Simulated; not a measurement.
Set up this calculation, as the native input.

```yaml
Task: single point
Functional: PBE
Potentials_or_basis: built-in PAW
Cutoff: "420 eV (not typed: the program's choice for these potentials)"
k_mesh: 8 × 8 × 5
Occupations: gaussian, width 0.012 eV
Spin: no spin polarisation
```

Crystal: Te2Pd (Merenskyite).

```
Te Pd
1.0
     4.03650    0.00000    0.00000
    -2.01825    3.49571    0.00000
     0.00000    0.00000    5.12620
Te Pd
2 1
Direct
  0.66667 0.33333 0.75000
  0.33333 0.66667 0.25000
  0.00000 0.00000 0.00000
```

The input as run:

input.yaml

```yaml
crystal:
  lattice:
    - [4.0365, 0.0, 0.0]
    - [-2.01825, 3.4957115424, 0.0]
    - [0.0, 0.0, 5.1262]
  atoms:
    - { symbol: Te, position: [0.6666666667, 0.3333333333, 0.75] }
    - { symbol: Te, position: [0.3333333333, 0.6666666667, 0.25] }
    - { symbol: Pd, position: [0.0, 0.0, 0.0] }
hamiltonian:
  xc: pbe
  pseudopotentials: { kind: paw }
kpoints:
  mp_grid: { grid: [8, 8, 5] }
scf:
  occupations: { method: gaussian, width: 0.012 }
output:
  forces: true
  stress: true
  eigenvalues: true
```

Potentials or basis: built-in PAW.

The run is started by

```console
$ dft run input.yaml --threads 2 --pin off --max-ram 5632MiB --backend cpu --events-out ev --progress --plain --runs-dir out
```

It gave:

```
Pressure               : 6.9 GPa
Largest force          : 0.944 eV/Å
Band gap on the k mesh : none (metal or under the smearing width)
```

Caveat: the cell's inner coordinates are idealised or old, which leaves forces on the atoms.

Wall time 8.7 s on 2 threads of Intel(R) Xeon(R) Processor @ 2.50GHz (Skylake/Cascade Lake) (shared host), peak memory 0.41 GiB.
